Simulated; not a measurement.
A run of the program:

The input input.yaml:

```yaml
crystal:
  lattice:
    - [1.946, 1.1235236238, 6.5446666667]
    - [-1.946, 1.1235236238, 6.5446666667]
    - [0.0, -2.2470472477, 6.5446666667]
  atoms:
    - { symbol: I, position: [0.75, 0.75, 0.75] }
    - { symbol: I, position: [0.25, 0.25, 0.25] }
    - { symbol: Ni, position: [0.0, 0.0, 0.0], spin: 1.0 }
hamiltonian:
  xc: pbe
  pseudopotentials: { kind: paw }
magnetization:
  spin_polarized: true
kpoints:
  mp_grid: { grid: [8, 8, 8] }
scf:
  occupations: { method: fermi_dirac, width: 0.05 }
output:
  forces: true
  stress: true
  eigenvalues: true
relax:
  f_tol: 0.01
  max_steps: 40
  cell: { stress_tol: 0.05 }
```

Potentials or basis: built-in PAW.

Command:

```console
$ dft run input.yaml --threads 2 --pin off --max-ram 5632MiB --backend cpu --events-out ev --progress --plain --runs-dir out
```

Hardware: 2 threads of AMD EPYC 9R45 96-Core Processor (Zen 5), on a shared host.

Task: How long does it take, and how much memory?

Result: Run time: 61 s on 2 threads of AMD EPYC 9R45 96-Core Processor (Zen 5), with other jobs on the host, peak memory 0.68 GiB. Counts: scf iterations 137, plane waves 2035, k points 65, bands 32, ion steps 13.
